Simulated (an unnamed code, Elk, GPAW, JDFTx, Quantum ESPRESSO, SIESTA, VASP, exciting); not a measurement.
CdS: 9 runs at one level of theory

```
Cd S
1.0
     0.00000    2.91650    2.91650
     2.91650    0.00000    2.91650
     2.91650    2.91650    0.00000
Cd S
1 1
Cartesian
  0.0000 0.0000 0.0000
  4.3748 4.3748 4.3748
```

Alike in all runs: task equation of state; functional PBE; k mesh 8 × 8 × 8; occupations fermi-dirac, width 0.05 eV; no spin polarisation; no spin-orbit coupling.

```tsv
program and potentials	plane-wave cutoff (eV)	notes	equilibrium volume (Å³/atom)	bulk modulus (GPa)
VASP, PBE PAW files Cd, S, 520 eV	520	-	26.17	53.3
exciting, all-electron LAPW+lo, shipped species files, valence relativity iora*	-	-	26.05	55.3
JDFTx, PseudoDojo-SR-PBE-0.5-standard with smoothed tails	1388	-	26.04	53.5
SIESTA, files PseudoDojo sr-pbe-0.4.1-standard, DZP (energy shift 0.003 Ry; two zetas on semicore shells)	-	atomic basis	26.11	55.7
unnamed code, unnamed-code PAW (earlier soft set)	420	-	26.03	53.4
unnamed code, all-electron LAPW, scalar-relativistic	-	-	26.03	53.4
GPAW, GPAW PAW data sets (gpaw-data 1.2.1)	600	-	25.93	54.1
Elk, all-electron APW+lo, large basis	-	-	26.04	53.6
Quantum ESPRESSO, SSSP 1.3 efficiency PBE	816	-	26.07	53.6
```

The equilibrium volume spans 25.93 (GPAW, GPAW PAW data sets (gpaw-data 1.2.1)) to 26.17 Å³/atom (VASP, PBE PAW files Cd, S, 520 eV), with all-electron results at 26.03 to 26.05. The bulk modulus spans 53.3 (VASP, PBE PAW files Cd, S, 520 eV) to 55.7 GPa (SIESTA, files PseudoDojo sr-pbe-0.4.1-standard, DZP (energy shift 0.003 Ry; two zetas on semicore shells)), with all-electron results at 53.4 to 55.3. Rows in atomic bases carry the error of their basis and grid, which can be large.

The functional is the same throughout but for its coding, so the spread measures potentials, basis and numerics; runs on potential files found faulty are left out.

The equilibrium volume of zinc-blende CdS is reproduced closely across very different representations of the electrons, while the bulk modulus is less uniform. That is expected, since the modulus depends on the curvature of the energy curve and is more sensitive to small volume-dependent errors than the position of its minimum. The smallest volume, 25.93 Å³/atom, comes with a fairly stiff 54.1 GPa and the largest, 26.17 Å³/atom, with the softest 53.3 GPa, but the rows between show no clean inverse relation. SIESTA breaks it plainly, combining an above-average volume with the highest modulus.

The low stiffness reflects long, polar Cd–S bonds, in which the filled Cd 4d shell also mixes with S 3p states; the description of that shell probably contributes to the remaining differences. Agreement between codes does not make the shared values accurate: PBE typically overestimates the volume of such semiconductors and makes them too soft. Nor do these runs settle the small energy difference between zinc blende and wurtzite, the usual ground-state structure.

Wall time of the runs with 2 atoms in the input, where recorded: PBE equation of state in the unnamed code (2 runs), 12 to 88 s each on one thread. The times give a sense of scale. The hosts were shared with other jobs. The unnamed code was a development build. The version of Quantum ESPRESSO was 7.5.
